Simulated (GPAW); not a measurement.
# HfCuSi2 (P4/nmm) in GPAW: band structure with r2SCAN

Aim: the band structure of HfCuSi2 with r2SCAN.

Program: GPAW 26.7.0. These are calculated values, not measurements. Logs are shortened: lines on timing, memory, paths and dates and some standing lists are left out, and cuts for length are marked. The log counts tension as positive stress, the text compression.

## (1) Starting point

Symmetry: P4/nmm, No. 129, tetragonal system. Conventional cell: a = 3.661 Å, b = 3.661 Å, c = 8.964 Å, α = 90.00°, β = 90.00°, γ = 90.00°. Hf (site symmetry 4mm) has 8 Si at 2.73 to 2.79 Å and 4 Cu at 3.01 Å as nearest neighbours. Cu (site symmetry -4m2) is surrounded by 4 Si at 2.38 Å and 4 Cu at 2.59 Å. Si (site symmetry 4mm) is surrounded by 4 Cu at 2.38 Å and 4 Hf at 2.73 Å. Around Si (site symmetry -4m2) lie 4 Si at 2.59 Å and 4 Hf at 2.79 Å.

The cell comes from a database or a generator and needn't be the stable form of this composition.

## (2) Band structure, r2SCAN

Input file run.py:

```python
from ase import Atoms
from ase.dft.bandgap import bandgap
from ase.io import write
from ase.units import GPa
from gpaw import GPAW, PW

atoms = Atoms(['Hf', 'Hf', 'Cu', 'Cu', 'Si', 'Si', 'Si', 'Si'],
              cell=[[3.66137595, 0.0, 0.0],
                    [0.0, 3.66137595, 0.0],
                    [0.0, 0.0, 8.96352592]],
              scaled_positions=[[0.5, 0.0, 0.73414502],
                                [0.0, 0.5, 0.26585498],
                                [0.5, 0.5, 0.0],
                                [0.0, 0.0, 0.0],
                                [0.0, 0.5, 0.82982021],
                                [0.5, 0.0, 0.17017979],
                                [0.0, 0.0, 0.5],
                                [0.5, 0.5, 0.5]],
              pbc=True)

calc = GPAW(mode=PW(600),
            xc='MGGA_X_R2SCAN+MGGA_C_R2SCAN',
            kpts={'size': (5, 5, 2), 'gamma': True},
            occupations={'name': 'fermi-dirac', 'width': 0.05},
            nbands=57,
            convergence={'density': 1e-05, 'energy': 1e-05},
            maxiter=150,
            txt='gpaw.txt')
atoms.calc = calc
energy = atoms.get_potential_energy()
forces = atoms.get_forces()
stress = atoms.get_stress()
calc.write('gs.gpw')
write('result.traj', atoms)
print(f'Energy: {energy:.6f} eV')
print('Forces (eV/A):')
print(forces.round(4))
print('Stress (GPa):', (stress / GPa).round(3))
print('Fermi level:', round(calc.get_fermi_level(), 4), 'eV')
print(f'Gap: {bandgap(calc)[0]:.4f} eV, direct: {bandgap(calc, direct=True)[0]:.4f} eV')

path = atoms.cell.bandpath('GXMGZRAZ,XR,MA', npoints=60, eps=1e-4)
bs_calc = calc.fixed_density(kpts=path, symmetry='off', nbands=84,
                             convergence={'bands': 'CBM+6.0', 'eigenstates': 1e-6}, txt='bands.txt')
bs = bs_calc.band_structure()
bs.write('bs.json')
print(f'Gap on the path: {bandgap(bs_calc)[0]:.4f} eV')
```

Potentials or basis: GPAW PAW data sets (gpaw-data 1.2.1), pw.

Started as:

```bash
$ OMP_NUM_THREADS=1 python run.py
```

gpaw.txt:

```text
__  _  _
 | _ |_)|_||  |
 |__||  | ||/\| - 26.7.0

Input parameters:
  mode=PW(ecut=600.0),
  convergence={'density': 1e-05, 'energy': 1e-05},
  kpts=MonkhorstPack(size=(5, 5, 2), gamma=True),
  maxiter=150,
  nbands=57,
  occupations=Occupations(name='fermi-dirac', width=0.05),
  xc=XC(name='MGGA_X_R2SCAN+MGGA_C_R2SCAN')

Diagonalizing LCAO Hamiltonian
Converting LCAO to pw mode
   .--------.
  /|        |
 * |        |
 |Si        |
 | |        |
 | | Hf     |
 | |  Si    |
 Si|        |
 | |        |
 |Hf        |
 | |        |
 | .-Si-----.
 |/   Cu   /
 Cu-------*

Atoms  # Å, Bohr magnetons
|   | symbol |        x |        y |        z |    initial magnetic moments |
|---|--------|----------|----------|----------|-----------------------------|
| 0 |     Hf | 1.830688 | 0.000000 | 6.580528 | ( 0.0000,  0.0000,  0.0000) |
| 1 |     Hf | 0.000000 | 1.830688 | 2.382998 | ( 0.0000,  0.0000,  0.0000) |
| 2 |     Cu | 1.830688 | 1.830688 | 0.000000 | ( 0.0000,  0.0000,  0.0000) |
| 3 |     Cu | 0.000000 | 0.000000 | 0.000000 | ( 0.0000,  0.0000,  0.0000) |
| 4 |     Si | 0.000000 | 1.830688 | 7.438115 | ( 0.0000,  0.0000,  0.0000) |
| 5 |     Si | 1.830688 | 0.000000 | 1.525411 | ( 0.0000,  0.0000,  0.0000) |
| 6 |     Si | 0.000000 | 0.000000 | 4.481763 | ( 0.0000,  0.0000,  0.0000) |
| 7 |     Si | 1.830688 | 1.830688 | 4.481763 | ( 0.0000,  0.0000,  0.0000) |

Unit cell  # Å
| periodic |        x |        y |        z |  lengths |    angles |
|----------|----------|----------|----------|----------|-----------|
|      yes | 3.661376 | 0.000000 | 0.000000 | 3.661376 | 90.000000 |
|      yes | 0.000000 | 3.661376 | 0.000000 | 3.661376 | 90.000000 |
|      yes | 0.000000 | 0.000000 | 8.963526 | 8.963526 | 90.000000 |

Number of symmetries: 8
Symmetry operations  # r_c * U_cc + t_c -> r_c
|   | kind |            matrix            |
|---|------|------------------------------|
| 0 |  E   |  1, 0, 0,  0, 1, 0,  0, 0, 1 |
| 1 |  σ   |  1, 0, 0,  0,-1, 0,  0, 0, 1 |
| 2 |  C2  |  0, 1, 0,  1, 0, 0,  0, 0,-1 |
| 3 |  S4  |  0, 1, 0, -1, 0, 0,  0, 0,-1 |
| 4 |  S4  |  0,-1, 0,  1, 0, 0,  0, 0,-1 |
| 5 |  C2  |  0,-1, 0, -1, 0, 0,  0, 0,-1 |
| 6 |  σ   | -1, 0, 0,  0, 1, 0,  0, 0, 1 |
| 7 |  C2  | -1, 0, 0,  0,-1, 0,  0, 0, 1 |

BZ-sampling:
  Number of BZ points: 50
  Number of IBZ points: 12

  Monkhorst-Pack size: [5, 5, 2]
  Monkhorst-Pack shift: [0.0, 0.0, 0.25]

K-points  # in reciprocal-cell coordinates
|     |                                coordinates |     weight |
|-----|--------------------------------------------|------------|
|   0 | (  0.00000000,   0.00000000,   0.00000000) | 0.02000000 |
|   1 | (  0.00000000,   0.00000000,   0.50000000) | 0.02000000 |
|   2 | (  0.20000000,   0.00000000,   0.00000000) | 0.08000000 |
|   3 | (  0.20000000,   0.00000000,   0.50000000) | 0.08000000 |
|   4 | (  0.20000000,   0.20000000,   0.00000000) | 0.08000000 |
|   5 | (  0.20000000,   0.20000000,   0.50000000) | 0.08000000 |
|   6 | (  0.40000000,   0.00000000,   0.00000000) | 0.08000000 |
|   7 | (  0.40000000,   0.00000000,   0.50000000) | 0.08000000 |
|   8 | (  0.40000000,   0.20000000,   0.00000000) | 0.16000000 |
|   9 | (  0.40000000,   0.20000000,   0.50000000) | 0.16000000 |
| ... |                                            |            |
|  11 | (  0.40000000,   0.40000000,   0.50000000) | 0.08000000 |

Plane wave coefficients: 4068
Cutoff: 600.0 eV

Spin-components: 1 (collinear spins)
Bands:           57
Projectors:      44
Spin-degeneracy: 2
Datatype:        complex128

Parallelization:
  kpt:    1
  domain: 1
  band:   1

Density:
  Valence electrons: 62.0
  Components: 1
  Grid points: [21 21 54]
  Charge: 0.0  # |e|

Potential:
  Grid points: [21 21 54]

species:
  Hf:
    name:    Hafnium
    Z:       72.0
    valence: 12
    core:    60
    charge:  0.0  # [|e|]
    compensation charges:
      type: gauss
      rc: 0.41  # [Å]
      lmax: 2
    cutoffs:
      filter: 2.36  # [Å]
      core: 4.02  # [Å]
    projectors
    | kind |    occ | energy [eV] | rcut [Å] |
    |------|--------|-------------|----------|
    |   5s |  2.000 |     -66.831 |    1.397 |
    |   6s |  2.000 |      -5.097 |    1.397 |
    |   5p |  6.000 |     -35.599 |    1.307 |
    |   6p |  0.000 |      -1.401 |    1.307 |
    |   5d |  2.000 |      -2.699 |    1.334 |
    |    d |        |      24.513 |    1.334 |

    Using partial waves for Hf as LCAO basis

  Cu:
    name:    Copper
    Z:       29.0
    valence: 11
    core:    18
    charge:  0.0  # [|e|]
    compensation charges:
      type: gauss
      rc: 0.33  # [Å]
      lmax: 2
    cutoffs:
      filter: 2.06  # [Å]
      core: 2.43  # [Å]
    projectors
    | kind |    occ | energy [eV] | rcut [Å] |
    |------|--------|-------------|----------|
    |   4s |  1.000 |      -4.609 |    1.164 |
    |   4p |  0.000 |      -0.698 |    1.164 |
    |   3d | 10.000 |      -5.039 |    1.058 |
    |    s |        |      22.603 |    1.164 |
    |    p |        |      26.513 |    1.164 |
    |    d |        |      22.172 |    1.058 |

    Using partial waves for Cu as LCAO basis

  Si:
    name:    Silicon
    Z:       14.0
    valence: 4
    core:    10
    charge:  0.0  # [|e|]
    compensation charges:
      type: gauss
      rc: 0.33  # [Å]
      lmax: 2
    cutoffs:
      filter: 1.86  # [Å]
      core: 2.06  # [Å]
    projectors
    | kind |    occ | energy [eV] | rcut [Å] |
    |------|--------|-------------|----------|
    |   3s |  2.000 |     -10.812 |    1.058 |
    |   3p |  2.000 |      -4.081 |    1.058 |
    |    s |        |      16.399 |    1.058 |
    |    p |        |      23.130 |    1.058 |
    |    d |        |       0.000 |    1.058 |

    Using partial waves for Si as LCAO basis

Reference energy: -941360.511234  # eV

eigensolver:
  PPCG
  Converge bands: occupied
  niter=2

density mixing:
  MSR1-Mixer
  Pratt-step length: 0.05
  Maximum mixing coefficient: 0.75
  Old densities: 10
  SVD Regularization: 0.005
  Good broyden scale: 1.0
  Trust region scale: 1.0
  Backstep threshold: 4.0
  History deletion threshold: 6.0
  Fourier metric: weight=20.0, sigma=0.015

occupation numbers:
  Fermi-Dirac:
    width: 0.0500  # eV

poisson solver:
  ecut: 4800.0  # eV

xc functional:
  name: MGGA_X_R2SCAN+MGGA_C_R2SCAN with 2 nearest neighbor stencil

convergence criteria:
- Maximum integral of absolute [dens]ity change: 1e-05 electrons / valence electron
- Maximum [total energy] change in last 3 cyles: 1e-05 eV / valence electron
- Maximum integral of absolute [eigenst]ate change: 4e-08 eV^2 / valence electron
maximum number of iterations: 150

SCF iterations
|iter     | |      energy | eigst |  dens |
|---------|-|-------------|-------|-------|
|iter:   1| | -108.044910 | +0.48 |       |
|iter:   2| |  -99.445518 | -0.77 | -0.95 |
|iter:   3| |  -98.828860 | -1.94 | -1.13 |
|iter:   4| |  -98.548763 | -1.74 | -1.25 |
|iter:   5| |  -98.599329 | -2.76 | -1.52 |
|iter:   6| |  -98.690691 | -2.47 | -1.64 |
|iter:   7| |  -98.711970 | -2.87 | -2.04 |
|iter:   8| |  -98.711736 | -4.34 | -2.78 |
|iter:   9| |  -98.711766c| -5.17 | -3.24 |
|iter:  10| |  -98.711726c| -6.37 | -3.73 |
|iter:  11| |  -98.711711c| -6.86 | -3.98 |
|iter:  12| |  -98.711686c| -7.19 | -4.13 |
|iter:  13| |  -98.711685c| -8.02c| -4.73 |
|iter:  14| |  -98.711683c| -8.43c| -4.95 |
|iter:  15| |  -98.711684c| -8.41c| -5.37c|

Converged in 15 steps
Energy contributions relative to reference atoms: (reference = -941360.511234)

Energy contributions:
  Kinetic:          39.864786
  Coulomb:         -35.875016
  Zero:             -1.087291
  External:          0.000000
  Xc:             -101.604890
  Entropy:          -0.018548
  Spinorbit:         0.000000
  ----------------------------
  Free energy:     -98.720958
  Extrapolated:    -98.711684

dipole moment: (-37.096702, -37.096702, -39.175546)  # |e|*Ang

Fermi level: 9.363
Eigenvalues  # (at kpt = [0.000, 0.000, 0.000])
| band index |      eig [eV] | occ [0-2] |
|------------|---------------|-----------|
|          0 |       -53.813 |     2.000 |
|        ... |               |           |
|         22 |         6.800 |     2.000 |
|         23 |         6.800 |     2.000 |
|         24 |         6.905 |     2.000 |
|         25 |         7.110 |     2.000 |
|         26 |         7.574 |     2.000 |
|         27 |         8.314 |     2.000 |
[... 8 lines left out ...]
|         36 |        12.269 |     0.000 |
|         37 |        13.108 |     0.000 |
|        ... |               |           |
|         56 |        23.562 |     0.000 |

No gap
No difference between direct/indirect transitions

Forces  # eV/Ang
|        x |       y |        z |
|----------|---------|----------|
|  0.00000 | 0.00000 |  0.09668 |  # Hf   0
|  0.00000 | 0.00000 | -0.09668 |  # Hf   1
|  0.00000 | 0.00000 |  0.00000 |  # Cu   2
| -0.00000 | 0.00000 |  0.00000 |  # Cu   3
|  0.00000 | 0.00000 |  0.02178 |  # Si   4
|  0.00000 | 0.00000 | -0.02178 |  # Si   5
| -0.00000 | 0.00000 |  0.00000 |  # Si   6
|  0.00000 | 0.00000 |  0.00000 |  # Si   7

Stress tensor  # eV/Ang^3
|         x |         y |         z |
|-----------|-----------|-----------|
| -0.008646 |  0.000000 |  0.000000 |
|  0.000000 | -0.008646 |  0.000000 |
|  0.000000 |  0.000000 | -0.011140 |

# Writing to gs.gpw (mode='')
```

Wall time 16 min (1 thread of Arm Neoverse V1, shared host); peak memory 0.91 GiB.

Results:

- Free energy: -98.7210 eV
- Pressure: 1.5 GPa
- Largest force: 0.097 eV/Å
- Band gap along the path: none (metal or under the smearing width)

Forces on the atoms (eV/Å):
```
Hf   0.000  0.000  0.097
Hf   0.000  0.000 -0.097
Cu   0.000  0.000  0.000
Cu   0.000  0.000  0.000
Si   0.000  0.000  0.022
Si   0.000  0.000 -0.022
Si   0.000  0.000  0.000
Si   0.000  0.000  0.000
```

Levels at the corners of the path, in eV from the Fermi level:
| point | band 26 | band 27 | band 28 | band 29 | band 30 | band 31 | band 32 | band 33 | band 34 | band 35 |
| --- | --- | --- | --- | --- | --- | --- | --- | --- | --- | --- |
| Γ | -2.25 | -1.79 | -1.05 | -1.05 | -0.71 | 1.52 | 1.52 | 1.68 | 2.62 | 2.72 |
| X | -1.69 | -1.19 | -1.19 | -0.98 | -0.98 | 0.09 | 0.09 | 1.53 | 1.53 | 3.86 |
| M | -2.96 | -2.95 | -2.95 | -1.84 | -1.84 | -1.61 | -1.61 | 4.00 | 4.00 | 4.08 |
| Γ | -2.25 | -1.79 | -1.05 | -1.05 | -0.71 | 1.52 | 1.52 | 1.68 | 2.62 | 2.72 |
| Z | -1.45 | -1.37 | -1.25 | -1.25 | -1.24 | 1.49 | 1.87 | 1.87 | 2.56 | 2.56 |
| R | -3.12 | -1.12 | -1.12 | -0.30 | -0.30 | 0.43 | 0.43 | 2.05 | 2.05 | 3.09 |
| A | -2.95 | -2.32 | -2.32 | -1.87 | -1.87 | -1.59 | -1.59 | 2.29 | 2.29 | 4.28 |
| Z | -1.45 | -1.37 | -1.25 | -1.25 | -1.24 | 1.49 | 1.87 | 1.87 | 2.56 | 2.56 |
| X | -1.69 | -1.19 | -1.19 | -0.98 | -0.98 | 0.09 | 0.09 | 1.53 | 1.53 | 3.86 |
| R | -3.12 | -1.12 | -1.12 | -0.30 | -0.30 | 0.43 | 0.43 | 2.05 | 2.05 | 3.09 |
| M | -2.96 | -2.95 | -2.95 | -1.84 | -1.84 | -1.61 | -1.61 | 4.00 | 4.00 | 4.08 |
| A | -2.95 | -2.32 | -2.32 | -1.87 | -1.87 | -1.59 | -1.59 | 2.29 | 2.29 | 4.28 |

Caveat: with these Cu and Au data sets, volumes or pressures lay over 1.5 % or 2 GPa off other programs in two to four cells of ten; the PAW data sets were made with another functional, which shifts forces and pressure a little; spin-orbit coupling is left out, which moves the levels of the heavy elements.
